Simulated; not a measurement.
# AlAs (P6_3mc): further runs

The runs below take AlAs through single point, equation of state, with PBEsol.

Everything below comes from runs of the program. Logs are shortened: lines on timing, memory, paths and dates and some standing lists are left out, and cuts for length are marked.

## Step 1: The structure

It takes space group P6_3mc (No. 186, hexagonal). Conventional cell: a = 4.002 Å, b = 4.002 Å, c = 6.578 Å, α = 90.00°, β = 90.00°, γ = 120.00°. As (site symmetry 3m) is surrounded by 4 Al at 2.45 to 2.46 Å. Around Al (site symmetry 3m) lie 4 As at 2.45 to 2.46 Å.

Measurements of this composition are mostly on another form, of space group No. 216.

## Step 2: Single point, PBEsol, 21.44 Å³/atom (volume scaled by 0.94)

Contents of input.yaml:

```yaml
crystal:
  lattice:
    - [3.9206896149, 0.0, 0.0]
    - [-1.9603448075, 3.3954168069, 0.0]
    - [0.0, 0.0, 6.4435264038]
  atoms:
    - { symbol: As, position: [0.6666666667, 0.3333333333, 0.875317] }
    - { symbol: As, position: [0.3333333333, 0.6666666667, 0.375317] }
    - { symbol: Al, position: [0.6666666667, 0.3333333333, 0.500683] }
    - { symbol: Al, position: [0.3333333333, 0.6666666667, 0.000683] }
hamiltonian:
  xc: pbesol
  pseudopotentials: { kind: paw }
kpoints:
  mp_grid: { grid: [8, 8, 4] }
scf:
  occupations: { method: fermi_dirac, width: 0.05 }
output:
  forces: true
  stress: true
  eigenvalues: true
```

Potentials or basis: built-in PAW.

Command:

```console
> dft run input.yaml --threads 2 --pin off --max-ram 5632MiB --backend cpu --events-out ev --progress --plain --runs-dir out
```

The program printed:

```text
Warning: RAYON_NUM_THREADS=2 ignored (pool sized by the plan → 2); use --threads N
Engine: dft, x86_64-unknown-linux-gnu
Pseudopotentials: kind: paw
Pseudopotential: As, paw, valence charge 15, recommended cutoff 420 eV (normal), As.paw
Pseudopotential: Al, paw, valence charge 3, recommended cutoff 420 eV (normal), Al.paw
Functional definition: PBEsol
  exchange = pbesol_x
  correlation = pbesol_c
Crystal: 4 atoms, lattice volume = 85.779 Å³
Basis set: ecut = 420 eV, 1713 PW (Γ), exchange–correlation on 54×54×90 points (8 copies of the dense FFT grid, shifted against one another)
Bands: 22, of which v1, the nominal top of the filled ones, is band 18 counted from 1 (17 counted from 0)
Symmetry: 12 space group operations
Space group: P63mc (ITA 186), of the structure as read, at distance tolerance 4.4e-5 Å
k-points: 30 of 256 (time reversal used)
Non-local potential: As, projectors of the file, l = 0: 2, l = 1: 2, l = 2: 3, l = 3: 1
Non-local potential: Al, projectors of the file, l = 0: 2, l = 1: 2, l = 2: 1
PAW form: soft (Blöchl's): semilocal exchange-correlation on the pseudo side does not see the compensation charge
PAW frozen core: As, regenerated for the run's functional, and the local potential with it (the file was generated under x = pbe(κ = 0.804, μ = 0.2195149727645171), c = pbe(β = 0.06672455060314922))
PAW frozen core: Al, regenerated for the run's functional, and the local potential with it (the file was generated under x = pbe(κ = 0.804, μ = 0.2195149727645171), c = pbe(β = 0.06672455060314922))
PAW one-centre angular grid: As, 590 points (default); XC on 64 Gauss nodes
PAW one-centre angular grid: Al, 110 points (default); XC on 64 Gauss nodes
Initial density: superposition of atomic densities (neutral atoms: chi_scale 0, normalization atom), corrected by the library's trained network
Initial wavefunctions: pseudopotential atomic-orbital guess
Functional: x = pbesol(κ = 0.804, μ = 0.12345679012345678), c = pbesol(β = 0.046)
SCF iter   1: F=—  HF=-10676.785357 eV  |F-HF|=—  |Δ(HF+E_count)|=         —  Δρ=2.33e-3  dr2=7.53e-3  ethr=1.77e-3  ⟨swp⟩=6.1  Hψ=3210  notcnv=0
preconditioner: auto → Resta (q_TF=auto, 2.361 Å⁻¹)  ε∞=4.5  [insulator: Δε(μ)=1.592 eV  Ē_g=8.592 eV  σ=0.050 eV  W_gap=1.00  n_scr=22 (ndim 8)  ℏωp=16.0 eV  f_vac=0.013  D(μ)=0.00/eV (n_scr^D=0)  ε∞_Penn≈4.5]
SCF iter   2: F=—  HF=-10676.782973 eV  |F-HF|=—  |Δ(HF+E_count)|=   2.38e-3  Δρ=1.37e-3  dr2=2.46e-3  ethr=2.09e-5  ⟨swp⟩=2.1  Hψ=1443  notcnv=0
SCF iter   3: F=—  HF=-10676.782685 eV  |F-HF|=—  |Δ(HF+E_count)|=   2.87e-4  Δρ=4.18e-4  dr2=2.71e-4  ethr=6.83e-6  ⟨swp⟩=2.0  Hψ=900  notcnv=0
SCF iter   4: F=—  HF=-10676.782683 eV  |F-HF|=—  |Δ(HF+E_count)|=   2.50e-6  Δρ=1.11e-4  dr2=1.19e-5  ethr=7.54e-7  ⟨swp⟩=3.0  Hψ=1200  notcnv=0
SCF iter   5: F=—  HF=-10676.782670 eV  |F-HF|=—  |Δ(HF+E_count)|=   1.29e-5  Δρ=2.17e-5  dr2=4.50e-7  ethr=3.31e-8  ⟨swp⟩=2.0  Hψ=1200  notcnv=0
SCF iter   6: F=-10676.782670 eV  HF=-10676.782670 eV  |F-HF|=6.01e-8  |Δ(HF+E_count)|=   1.66e-8  Δρ=6.32e-6  dr2=4.11e-8  ethr=2.78e-10  ⟨swp⟩=5.7  Hψ=3010  notcnv=0
SCF 1 converged in 6 iterations: F = -10676.782670 eV  dr2 = 4.11e-8
SCF converged after 6 iterations
Free energy (F): -10676.782670 eV
Harris-Foulkes:  -10676.782670 eV  (|F-HF|=6.01e-8)
Internal energy: -10676.782670 eV  (E = F + TS)
E sigma→0 (E₀):  -10676.782670 eV
Fermi energy:    7.808540 eV
--- Per-component energies (eV) ---
  E_band       = -516.796868
  E_kinetic    = 256.946292
  E_local      = -4148.722513  (includes V_loc(G=0)·N_el)
  E_nonlocal   = -1314.889656
  E_hartree    = 2227.695519
  E_xc         = -237.700214
  E_vxc        = -218.898476  (∫ρ·V_xc dr)
  E_paw        = -4496.582239  (= ΣΔE_a)
  E_vpaw       = 453.376099  (= ΣTr[D̂ρ^β])
  E_aug_tail   = 0.000008  (compensation charges beyond the density's cutoff)
  E_ewald      = -2965.501003
  E_core_change = 1.971135  (= ΣΔE_core)
  E_smearing   = -0.000000  (= −TS)
  E_closure    = 0.000000  (closes the sum)
  Σ components = -10676.782670   (vs F -10676.782670, Δ=0.00e0)
--- Forces (eV/Å), atoms counted from 1 ---
  atom   1  As     0.00000000     0.00000000    -0.02073355
  atom   2  As    -0.00000000     0.00000000    -0.02073355
  atom   3  Al     0.00000000     0.00000000     0.02074290
  atom   4  Al    -0.00000000    -0.00000000     0.02074290
  max |Σ_I F_I| component: 1.87e-5 eV/Å
--- Stress (GPa, compression-positive) ---
        5.195091       0.000000      -0.000000
        0.000000       5.195091       0.000000
       -0.000000       0.000000       5.160273
  P = ⅓ Tr σ = 5.1835 GPa (51.835 kbar)
--- Band table (eV; the first three rows and the last of 30) ---
  k-point 0: bands = ["-27.5098", "-27.5094", "-27.5071", "-27.5071", "-27.5065", "-27.5065", "-27.4949", "-27.4949", "-27.4941", "-27.4941", "-5.3241", "-3.7716", "1.0374", "5.9779", "5.9779", "6.8748", "7.0070", "7.0070", "8.9276", "9.4279", "11.0408", "11.0408"]
  k-point 1: bands = ["-27.5097", "-27.5095", "-27.5070", "-27.5070", "-27.5065", "-27.5065", "-27.4948", "-27.4948", "-27.4942", "-27.4942", "-5.1597", "-4.0996", "1.7215", "5.4158", "6.1032", "6.1032", "6.8239", "6.8239", "9.1426", "10.3060", "11.1708", "11.1708"]
  k-point 2: bands = ["-27.5096", "-27.5096", "-27.5068", "-27.5068", "-27.5068", "-27.5068", "-27.4945", "-27.4945", "-27.4945", "-27.4945", "-4.7012", "-4.7012", "3.3629", "3.3629", "6.4356", "6.4356", "6.4356", "6.4356", "9.7432", "9.7432", "11.6127", "11.6127"]
  k-point 29: bands = ["-27.5088", "-27.5088", "-27.5065", "-27.5065", "-27.5061", "-27.5061", "-27.4944", "-27.4944", "-27.4940", "-27.4940", "-3.3220", "-3.3220", "1.3864", "1.3864", "3.4792", "3.4792", "5.5789", "5.5789", "9.7018", "9.7018", "11.6390", "11.6390"]
```

Wall time 4.8 s (2 threads of Intel Xeon at 2.50GHz (Skylake/Cascade Lake), shared host); peak memory 0.36 GiB.

Results:

```
Free energy            : -10676.7827 eV
Pressure               : 5.2 GPa
Largest force          : 0.021 eV/Å
Band gap on the k mesh : 1.62 eV, indirect (least direct gap 1.92 eV)
```

Caveat: the PAW data sets come from PBE, with cores solved anew for the run's functional, which leaves a small shift of forces and pressure.

## Step 3: Single point, PBEsol, 21.90 Å³/atom (volume scaled by 0.96)

Edit input.yaml of step 2 so:

```diff
@@ -2,5 +2,5 @@
   lattice:
-    - [3.9206896149, 0.0, 0.0]
-    - [-1.9603448075, 3.3954168069, 0.0]
-    - [0.0, 0.0, 6.4435264038]
+    - [3.9483010149, 0.0, 0.0]
+    - [-1.9741505075, 3.4193289807, 0.0]
+    - [0.0, 0.0, 6.4889048454]
   atoms:
```

Potentials or basis: built-in PAW.

Command:

```console
> dft run input.yaml --threads 2 --pin off --max-ram 5632MiB --backend cpu --events-out ev --progress --plain --runs-dir out
```

It took 5.1 s on 2 threads of Intel Xeon at 2.50GHz (Skylake/Cascade Lake), shared host; peak memory 0.36 GiB.

It converged, with:

| Item | Value |
| --- | --- |
| Free energy | -10676.8308 eV |
| Pressure | 3.3 GPa |
| Largest force | 0.016 eV/Å |
| Band gap on the k mesh | 1.64 eV, indirect (least direct gap 1.85 eV) |

Caveat: the PAW data sets come from PBE, with cores solved anew for the run's functional, which leaves a small shift of forces and pressure.

## Step 4: Single point, PBEsol, 22.36 Å³/atom (volume scaled by 0.98)

Edit input.yaml of step 3 so:

```diff
@@ -2,5 +2,5 @@
   lattice:
-    - [3.9483010149, 0.0, 0.0]
-    - [-1.9741505075, 3.4193289807, 0.0]
-    - [0.0, 0.0, 6.4889048454]
+    - [3.9755315376, 0.0, 0.0]
+    - [-1.9877657688, 3.4429113051, 0.0]
+    - [0.0, 0.0, 6.5336573275]
   atoms:
```

Command:

```console
> dft run input.yaml --threads 2 --pin off --max-ram 5632MiB --backend cpu --events-out ev --progress --plain --runs-dir out
```

Wall time 5.1 s (2 threads of Intel Xeon at 2.50GHz (Skylake/Cascade Lake), shared host); peak memory 0.36 GiB.

The run converged. Its results:

```yaml
Free_energy: -10676.8585 eV
Pressure: 1.6 GPa
Largest_force: 0.011 eV/Å
Band_gap_on_the_k_mesh: 1.65 eV, indirect (least direct gap 1.78 eV)
```

Caveat: the PAW data sets come from PBE, with cores solved anew for the run's functional, which leaves a small shift of forces and pressure.

## Step 5: Single point, PBEsol, 22.81 Å³/atom

Edit input.yaml of step 4 so:

```diff
@@ -2,5 +2,5 @@
   lattice:
-    - [3.9755315376, 0.0, 0.0]
-    - [-1.9877657688, 3.4429113051, 0.0]
-    - [0.0, 0.0, 6.5336573275]
+    - [4.002394052, 0.0, 0.0]
+    - [-2.001197026, 3.466174925, 0.0]
+    - [0.0, 0.0, 6.577805]
   atoms:
```

Command:

```console
> dft run input.yaml --threads 2 --pin off --max-ram 5632MiB --backend cpu --events-out ev --progress --plain --runs-dir out
```

Wall time 5.7 s (2 threads of Intel Xeon at 2.50GHz (Skylake/Cascade Lake), shared host); peak memory 0.36 GiB.

Results (log left out):

```yaml
Free_energy: -10676.8679 eV
Pressure: 0.1 GPa
Largest_force: 0.007 eV/Å
Band_gap_on_the_k_mesh: 1.66 eV, indirect (least direct gap 1.72 eV)
```

Caveat: the PAW data sets come from PBE, with cores solved anew for the run's functional, which leaves a small shift of forces and pressure.

## Step 6: Single point, PBEsol, 23.27 Å³/atom (volume scaled by 1.02)

Edit input.yaml of step 5 so:

```diff
@@ -2,5 +2,5 @@
   lattice:
-    - [4.002394052, 0.0, 0.0]
-    - [-2.001197026, 3.466174925, 0.0]
-    - [0.0, 0.0, 6.577805]
+    - [4.0289007454, 0.0, 0.0]
+    - [-2.0144503727, 3.4891303948, 0.0]
+    - [0.0, 0.0, 6.6213678921]
   atoms:
@@ -21 +21,5 @@
   eigenvalues: true
+  write_density: true
+  write_potential: true
+  elf: true
+  volumetric_format: npy
```

Potentials or basis: built-in PAW.

Command:

```console
> dft run input.yaml --threads 2 --pin off --max-ram 5632MiB --backend cpu --events-out ev --progress --plain --runs-dir out
```

Wall time 6.9 s (2 threads of Intel Xeon at 2.50GHz (Skylake/Cascade Lake), shared host); peak memory 0.37 GiB.

It converged, with:

```
Free energy            : -10676.8607 eV
Pressure               : -1.3 GPa
Band gap on the k mesh : 1.66 eV, direct
```

Caveat: the PAW data sets come from PBE, with cores solved anew for the run's functional, which leaves a small shift of forces and pressure.

## Step 7: Single point, PBEsol, 23.73 Å³/atom (volume scaled by 1.04)

Edit input.yaml of step 6 so:

```diff
@@ -2,5 +2,5 @@
   lattice:
-    - [4.0289007454, 0.0, 0.0]
-    - [-2.0144503727, 3.4891303948, 0.0]
-    - [0.0, 0.0, 6.6213678921]
+    - [4.0550631716, 0.0, 0.0]
+    - [-2.0275315858, 3.5117877205, 0.0]
+    - [0.0, 0.0, 6.6643649922]
   atoms:
@@ -21,5 +21 @@
   eigenvalues: true
-  write_density: true
-  write_potential: true
-  elf: true
-  volumetric_format: npy
```

Command:

```console
> dft run input.yaml --threads 2 --pin off --max-ram 5632MiB --backend cpu --events-out ev --progress --plain --runs-dir out
```

It took 4.8 s on 2 threads of Intel Xeon at 2.50GHz (Skylake/Cascade Lake), shared host; peak memory 0.36 GiB.

Results (log left out):

* Free energy: -10676.8386 eV
* Pressure: -2.5 GPa
* Band gap on the k mesh: 1.60 eV, direct

Caveat: the PAW data sets come from PBE, with cores solved anew for the run's functional, which leaves a small shift of forces and pressure.

## Step 8: Single point, PBEsol, 24.18 Å³/atom (volume scaled by 1.06)

Edit input.yaml of step 7 so:

```diff
@@ -2,5 +2,5 @@
   lattice:
-    - [4.0550631716, 0.0, 0.0]
-    - [-2.0275315858, 3.5117877205, 0.0]
-    - [0.0, 0.0, 6.6643649922]
+    - [4.0808922958, 0.0, 0.0]
+    - [-2.0404461479, 3.5341563983, 0.0]
+    - [0.0, 0.0, 6.7068143214]
   atoms:
```

Command:

```console
> dft run input.yaml --threads 2 --pin off --max-ram 5632MiB --backend cpu --events-out ev --progress --plain --runs-dir out
```

Wall time 5.2 s (2 threads of Intel Xeon at 2.50GHz (Skylake/Cascade Lake), shared host); peak memory 0.37 GiB.

Results (log left out):

- Free energy: -10676.8031 eV
- Pressure: -3.7 GPa
- Largest force: 0.005 eV/Å
- Band gap on the k mesh: 1.49 eV, direct

Caveat: the PAW data sets come from PBE, with cores solved anew for the run's functional, which leaves a small shift of forces and pressure.

## Step 9: Equation of state, PBEsol

Potentials or basis: built-in PAW.

This step only gathers the single runs of the series.

Results:

| Item | Value |
| --- | --- |
| Equilibrium volume | 22.84 Å³/atom |
| Bulk modulus at fixed shape and positions | 72 GPa |
| Pressure derivative of the bulk modulus | 4.3 |

Energy against volume, from the lowest point:
| volume (Å³/atom) | energy (meV/atom) |
| --- | --- |
| 21.445 | 21.30 |
| 21.901 | 9.27 |
| 22.357 | 2.34 |
| 22.813 | 0.00 |
| 23.270 | 1.80 |
| 23.726 | 7.32 |
| 24.182 | 16.18 |

Caveat: the cell was scaled at fixed shape and fractional positions, which overstates the stiffness of a crystal with free parameters, most of all of layers and chains.
